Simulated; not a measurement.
Structure: COD 4000425, as refined from experiment and not relaxed.

A run of the program printed the following.

```
Pb: output.efg is read without spin–orbit coupling, which moves field gradients at and beside such atoms by some per cent and up to a factor of two; PAW files take it under magnetization.noncollinear and magnetization.spin_orbit
Engine: dft
Pseudopotentials: kind: paw
Pseudopotential: V, paw, valence charge 13, recommended cutoff 420 eV (normal)
Pseudopotential: Pb, paw, valence charge 14, recommended cutoff 420 eV (normal)
Pseudopotential: O, paw, valence charge 6, recommended cutoff 420 eV (normal)
Functional definition: PBE
  parameter kappa = 0.804
  parameter beta = 0.06672455060314922
  exchange = pbe_x(kappa = kappa, mu = beta*pi^2/3)
  correlation = pbe_c(beta = beta)
Crystal: 5 atoms, lattice volume = 67.441 Å³
Basis set: ecut = 420 eV, 1303 PW (Γ), exchange–correlation on 54×54×64 points (8 copies of the dense FFT grid, shifted against one another)
Bands: 29, of which v1, the nominal top of the filled ones, is band 23 counted from 1 (22 counted from 0)
Symmetry: 8 space group operations
Space group: P4mm (ITA 99), of the structure as read, at distance tolerance 4.1e-5 Å
Magnetic group: BNS 99.163 (UNI 823), of the structure as read, at distance tolerance 4.1e-5 Å
k-points: 75 of 648 (time reversal used)
Non-local potential: V, projectors of the file, l = 0: 3, l = 1: 2, l = 2: 3, l = 3: 1
Non-local potential: Pb, projectors of the file, l = 0: 2, l = 1: 2, l = 2: 2, l = 3: 2
Non-local potential: O, projectors of the file, l = 0: 2, l = 1: 2, l = 2: 1
PAW form: soft (Blöchl's): semilocal exchange-correlation on the pseudo side does not see the compensation charge
PAW one-centre angular grid: V, 590 points (default); XC on 64 Gauss nodes
PAW one-centre angular grid: Pb, 590 points (default); XC on 64 Gauss nodes
PAW one-centre angular grid: O, 110 points (default); XC on 64 Gauss nodes
Initial density: superposition of atomic densities (chi_scale 0.1, normalization cell, long waves kept (reshape's long-wave potential 0.01 eV rms))
Starting moments: Σ|m| = 1.5 μB on 1 of 5 sites
Initial wavefunctions: pseudopotential atomic-orbital guess
Functional: x = pbe(κ = 0.804, μ = 0.2195149727645171), c = pbe(β = 0.06672455060314922)
SCF iter   1: F=—  HF=-16523.623553 eV  |F-HF|=—  |Δ(HF+E_count)|=         —  Δρ=3.84e-2 (↑3.84e-2 ↓3.65e-2)  dr2=3.59e0  dr2_m=2.24e-1  M=0.999 μB ∫|m|=1.226 μB  β_m=0.30  ethr=3.10e-3  ⟨swp⟩=6.1  Hψ=17403  notcnv=0
Mixer restart at iter 1: flushing history
preconditioner: auto → Kerker (q_TF=auto, 2.550 Å⁻¹)  [metal: Δε(μ)=0.032 eV  Ē_g=12.788 eV  σ=0.050 eV  W_gap=0.16  n_scr=18 (ndim 8)  ℏωp=27.5 eV  f_vac=0.000  D(μ)=1.54/eV (n_scr^D=6)]
spin=Collinear: Kerker preconditioning applied to the charge; magnetization (m = ρ↑ − ρ↓) channel mixes plain (no charge-response kernel on spin).
SCF iter   2: F=—  HF=-16523.262937 eV  |F-HF|=—  |Δ(HF+E_count)|=   3.61e-1  Δρ=2.67e-2 (↑2.65e-2 ↓2.67e-2)  dr2=2.11e0  dr2_m=1.13e-1  M=1.000 μB ∫|m|=1.234 μB  β_m=0.61  ethr=3.10e-3  ⟨swp⟩=2.0  Hψ=6375  notcnv=0  defer=53
SCF iter   3: F=—  HF=-16523.142772 eV  |F-HF|=—  |Δ(HF+E_count)|=   1.20e-1  Δρ=9.52e-3 (↑9.52e-3 ↓8.42e-3)  dr2=4.23e-1  dr2_m=6.58e-3  M=1.000 μB ∫|m|=1.228 μB  β_m=0.67  ethr=3.10e-3  ⟨swp⟩=2.3  Hψ=8219  notcnv=0  defer=53
SCF iter   4: F=—  HF=-16523.001673 eV  |F-HF|=—  |Δ(HF+E_count)|=   1.41e-1  Δρ=4.73e-3 (↑4.73e-3 ↓3.81e-3)  dr2=5.71e-2  dr2_m=6.69e-4  M=1.000 μB ∫|m|=1.214 μB  β_m=0.83  ethr=9.40e-4  ⟨swp⟩=2.9  Hψ=7750  notcnv=0  defer=64
SCF iter   5: F=—  HF=-16523.044139 eV  |F-HF|=—  |Δ(HF+E_count)|=   4.25e-2  Δρ=2.97e-3 (↑2.83e-3 ↓2.97e-3)  dr2=2.32e-2  dr2_m=4.12e-5  M=1.000 μB ∫|m|=1.206 μB  β_m=0.80  ethr=1.27e-4  ⟨swp⟩=2.3  Hψ=8002  notcnv=0  defer=64
SCF iter   6: F=—  HF=-16523.043721 eV  |F-HF|=—  |Δ(HF+E_count)|=   4.18e-4  Δρ=1.30e-3 (↑1.30e-3 ↓1.11e-3)  dr2=4.13e-3  dr2_m=1.41e-5  M=1.000 μB ∫|m|=1.200 μB  β_m=0.84  ethr=5.15e-5  ⟨swp⟩=2.0  Hψ=7079  notcnv=0  defer=64
SCF iter   7: F=—  HF=-16523.043652 eV  |F-HF|=—  |Δ(HF+E_count)|=   6.91e-5  Δρ=9.69e-4 (↑9.69e-4 ↓7.34e-4)  dr2=1.88e-3  dr2_m=1.30e-5  M=1.000 μB ∫|m|=1.202 μB  β_m=0.78  ethr=9.17e-6  ⟨swp⟩=2.0  Hψ=9010  notcnv=0  defer=61
SCF iter   8: F=—  HF=-16523.043991 eV  |F-HF|=—  |Δ(HF+E_count)|=   3.39e-4  Δρ=3.99e-4 (↑3.99e-4 ↓3.41e-4)  dr2=4.28e-4  dr2_m=8.19e-7  M=1.000 μB ∫|m|=1.201 μB  β_m=0.89  ethr=4.17e-6  ⟨swp⟩=2.1  Hψ=6013  notcnv=0  defer=61
SCF iter   9: F=—  HF=-16523.044030 eV  |F-HF|=—  |Δ(HF+E_count)|=   3.94e-5  Δρ=6.64e-5 (↑6.64e-5 ↓5.54e-5)  dr2=1.74e-5  dr2_m=6.58e-8  M=1.000 μB ∫|m|=1.201 μB  β_m=0.94  ethr=9.50e-7  ⟨swp⟩=2.2  Hψ=6084  notcnv=0  defer=61
SCF iter  10: F=—  HF=-16523.043522 eV  |F-HF|=—  |Δ(HF+E_count)|=   5.08e-4  Δρ=2.25e-5 (↑2.25e-5 ↓2.19e-5)  dr2=1.66e-6  dr2_m=1.81e-8  M=1.000 μB ∫|m|=1.200 μB  β_m=0.97  ethr=3.88e-8  ⟨swp⟩=2.0  Hψ=7711  notcnv=0  defer=61
SCF iter  11: F=—  HF=-16523.043523 eV  |F-HF|=—  |Δ(HF+E_count)|=   1.96e-7  Δρ=9.20e-6 (↑9.20e-6 ↓6.85e-6)  dr2=2.14e-7  dr2_m=4.34e-9  M=1.000 μB ∫|m|=1.201 μB  β_m=0.99  ethr=3.69e-9  ⟨swp⟩=2.0  Hψ=5927  notcnv=0  defer=61
SCF iter  12: F=—  HF=-16523.043523 eV  |F-HF|=—  |Δ(HF+E_count)|=   7.01e-8  Δρ=6.45e-6 (↑6.45e-6 ↓5.91e-6)  dr2=1.22e-7  dr2_m=2.44e-10  M=1.000 μB ∫|m|=1.201 μB  β_m=0.99  ethr=4.75e-10  ⟨swp⟩=2.1  Hψ=5961  notcnv=0  defer=61
SCF iter  13: F=-16523.043523 eV  HF=-16523.043523 eV  |F-HF|=3.45e-8  |Δ(HF+E_count)|=   7.32e-9  Δρ=4.05e-6 (↑4.05e-6 ↓3.17e-6)  dr2=3.96e-8  dr2_m=1.65e-10  M=1.000 μB ∫|m|=1.201 μB  ethr=2.22e-10  ⟨swp⟩=6.8  Hψ=15319  notcnv=0
SCF 1 converged in 13 iterations: F = -16523.043523 eV  dr2 = 3.96e-8
  greatest PAW one-centre occupation: 1.000 electrons in one spin orbital (limit 2), on the V atom at site 0 (counted from 0), in its partial waves of l = 0
NSCF: frozen V_eff on 65 k-points
SCF converged after 13 iterations
Magnetization: 1.0000 μB (23.0000 up, 22.0000 down)
Absolute magnetization: 1.2035 μB (∫|ρ↑−ρ↓|, with the PAW one-centre terms)
Spin contamination: 0.0103 ħ² per cell (⟨S²⟩ above its minimum at these occupations)
Per-site moments (μB) at R_I (Å): [(0.6895156227741506, 0.6896865525), (0.0050965876335963625, 0.9851322022996383), (0.008213215095519666, 0.8168177552971876), (0.008213215095519798, 0.8168177552971876), (-0.06239220907631502, 0.6896865525)]
Free energy (F): -16523.043523 eV
Harris-Foulkes:  -16523.043523 eV  (|F-HF|=3.45e-8)
Internal energy: -16523.035400 eV  (E = F + TS)
E sigma→0 (E₀):  -16523.039461 eV
Entropy (-TS):   -0.008122 eV (-1.624 meV/atom)
Fermi energy:    11.120291 eV
--- Per-component energies (eV) ---
  E_band       = -261.128920
  E_kinetic    = 1148.105167
  E_local      = -3327.930425  (includes V_loc(G=0)·N_el)
  E_nonlocal   = 447.015638
  E_hartree    = 1342.518139
  E_xc         = -573.085536
  E_vxc        = -580.642861  (∫ρ·V_xc dr)
  E_paw        = -11988.668122  (= ΣΔE_a)
  E_vpaw       = -632.725087  (= ΣTr[D̂ρ^β])
  E_aug_tail   = 0.007676  (compensation charges beyond the density's cutoff)
  E_ewald      = -3570.997937
  E_smearing   = -0.008122  (= −TS)
  E_closure    = 0.000000  (closes the sum)
  Σ components = -16523.043523   (vs F -16523.043523, Δ=0.00e0)
--- Forces (eV/Å), atoms counted from 1 ---
  atom   1  V      0.00000000    -0.00000000     0.76926892
  atom   2  Pb    -0.00000000    -0.00000000    -0.55891916
  atom   3  O      0.00000000     0.00000000     0.12939354
  atom   4  O      0.00000000     0.00000000     0.12939354
  atom   5  O     -0.00000000     0.00000000    -0.46909013
  max |Σ_I F_I| component: 4.67e-5 eV/Å
--- Stress (GPa, compression-positive) ---
        4.022486      -0.000000       0.000000
       -0.000000       4.022486      -0.000000
        0.000000      -0.000000       3.242812
  P = ⅓ Tr σ = 3.7626 GPa (37.626 kbar)
--- PAW observables at the nuclei: V_zz in 10²¹ V/m², potentials from the cell's mean, atoms counted from 1 ---
  atom   1  V  V_zz =    +8.655245   η = 0.0000   by run symmetry: allowed
            electrostatic potential = -2692.045306 V   contact ρ = 66008.945844 e/Å³   contact ρ_s (e/Å³): all electrons -0.987160, valence +0.691365
  atom   2  Pb V_zz =   -18.382647   η = 0.0000   by run symmetry: allowed
            electrostatic potential = -17479.873738 V   contact ρ = 16532710.120728 e/Å³   contact ρ_s (e/Å³): all electrons -4.468489, valence -4.547529
  atom   3  O  V_zz =    -4.010045   η = 0.9474   by run symmetry: allowed
            electrostatic potential = -626.451153 V   contact ρ = 2157.844988 e/Å³   contact ρ_s (e/Å³): all electrons -0.001472, valence +0.009172
  atom   4  O  V_zz =    -4.010045   η = 0.9474   by run symmetry: allowed
            electrostatic potential = -626.451153 V   contact ρ = 2157.844988 e/Å³   contact ρ_s (e/Å³): all electrons -0.001472, valence +0.009172
  atom   5  O  V_zz =    -0.622467   η = 0.0000   by run symmetry: allowed
            electrostatic potential = -625.998183 V   contact ρ = 2160.491812 e/Å³   contact ρ_s (e/Å³): all electrons -0.044218, valence -0.156034
--- Band table (eV; the first three rows and the last of 150) ---
  k-point 0 ↑: bands = ["-55.2122", "-29.4276", "-28.9117", "-28.9117", "-9.0697", "-7.9150", "-7.9006", "-6.0184", "-6.0184", "-5.9863", "-5.9801", "-5.6958", "2.6554", "4.9632", "4.9632", "5.8374", "6.0760", "6.0760", "6.6330", "6.9788", "7.9259", "7.9259", "9.6996", "12.1485", "12.1485", "12.8859", "13.1880", "14.7346", "16.9673"]
  k-point 1 ↑: bands = ["-55.2122", "-29.4279", "-28.9117", "-28.9117", "-9.0437", "-7.9159", "-7.9120", "-6.0192", "-6.0192", "-5.9850", "-5.9800", "-5.7000", "2.5126", "4.9144", "4.9144", "5.9131", "6.1497", "6.1497", "6.7363", "6.9718", "7.9187", "7.9187", "9.6991", "12.1540", "12.1540", "12.8894", "13.2794", "14.3574", "16.8876"]
  k-point 2 ↑: bands = ["-55.2122", "-29.4286", "-28.9116", "-28.9116", "-8.9767", "-7.9572", "-7.9049", "-6.0212", "-6.0212", "-5.9819", "-5.9798", "-5.7102", "2.2196", "4.8142", "4.8142", "5.8851", "6.3141", "6.3141", "6.9558", "7.1932", "7.8967", "7.8967", "9.6978", "12.1670", "12.1670", "12.8977", "13.1560", "13.9303", "16.7047"]
  k-point 74 ↓: bands = ["-54.2116", "-28.9362", "-27.7138", "-27.7138", "-8.1285", "-8.0952", "-8.0497", "-5.9652", "-5.9505", "-5.9229", "-5.5727", "-5.5521", "1.9171", "4.1822", "4.3996", "4.4803", "5.4211", "5.5945", "6.4926", "7.6766", "7.7104", "8.8007", "11.7469", "11.7582", "13.1932", "13.5688", "14.8361", "15.2360", "15.4725"]
--- Löwdin populations: 5 sites ---
  site symbol       q [e]    m [muB]
     0      V     11.6745     1.0211
     1     Pb     13.0886     0.0393
     2      O      6.7545     0.0087
     3      O      6.7545     0.0087
     4      O      6.5632    -0.0836
  spilling = 0.003663 (of n_electrons = 45.000000)
--- Bader charges: 5 sites ---
  site symbol  charge [e]  shift [e]    m [muB]
     0      V      2.0156     0.0049     0.9624
     1     Pb      1.3583     0.0005     0.0272
     2      O     -1.1846     0.0002     0.0348
     3      O     -1.1846     0.0002     0.0348
     4      O     -1.0046     0.0040    -0.0593
  estimated error of the sums over rays = 3.4e-4 e
```

The cell and starting positions:

```
CELL_PARAMETERS angstrom
3.80005 0.00000 0.00000
0.00000 3.80005 0.00000
0.00000 0.00000 4.67030
ATOMIC_POSITIONS crystal
V 0.00000 0.00000 0.00000
Pb 0.50000 0.50000 0.57080
O 0.50000 0.00000 0.88060
O 0.00000 0.50000 0.88060
O 0.00000 0.00000 0.35800
```

Parts of the input that the log doesn't repeat:

```yaml
  band_path:
    path:
      - [0.0, 0.0, 0.0]
      - [0.0, 0.5, 0.0]
      - [0.5, 0.5, 0.0]
      - [0.0, 0.0, 0.0]
      - [0.0, 0.0, 0.5]
      - [0.0, 0.5, 0.5]
      - [0.5, 0.5, 0.5]
      - [0.0, 0.0, 0.5]
      - [0.0, 0.5, 0.0]
    npoints: 8
output:
  forces: true
  stress: true
  eigenvalues: true
  efg: { contact_densities: true }
  populations: true
  bader: true
  dos: { projected: true, de: 0.2, e_range: [-14, 8] }
```

Write the input that produced this log.


```yaml
crystal:
  lattice:
    - [3.80005, 0.0, 0.0]
    - [0.0, 3.80005, 0.0]
    - [0.0, 0.0, 4.6703]
  atoms:
    - { symbol: V, position: [0.0, 0.0, 0.0], spin: 1.5 }
    - { symbol: Pb, position: [0.5, 0.5, 0.5708] }
    - { symbol: O, position: [0.5, 0.0, 0.8806] }
    - { symbol: O, position: [0.0, 0.5, 0.8806] }
    - { symbol: O, position: [0.0, 0.0, 0.358] }
magnetization:
  spin_polarized: true
kpoints:
  mp_grid: { grid: [9, 9, 8] }
  band_path:
    path:
      - [0.0, 0.0, 0.0]
      - [0.0, 0.5, 0.0]
      - [0.5, 0.5, 0.0]
      - [0.0, 0.0, 0.0]
      - [0.0, 0.0, 0.5]
      - [0.0, 0.5, 0.5]
      - [0.5, 0.5, 0.5]
      - [0.0, 0.0, 0.5]
      - [0.0, 0.5, 0.0]
    npoints: 8
scf:
  occupations: { method: fermi_dirac, width: 0.05 }
hamiltonian:
  xc: pbe
  pseudopotentials: { kind: paw }
output:
  forces: true
  stress: true
  eigenvalues: true
  efg: { contact_densities: true }
  populations: true
  bader: true
  dos: { projected: true, de: 0.2, e_range: [-14, 8] }
```
This is the input that was run; digits and keys that the log doesn't show could differ in an equivalent one.

Timing: the run behind this (5 atoms in its input) took 42 s on 2 threads (processor not recorded). The program was a development build.
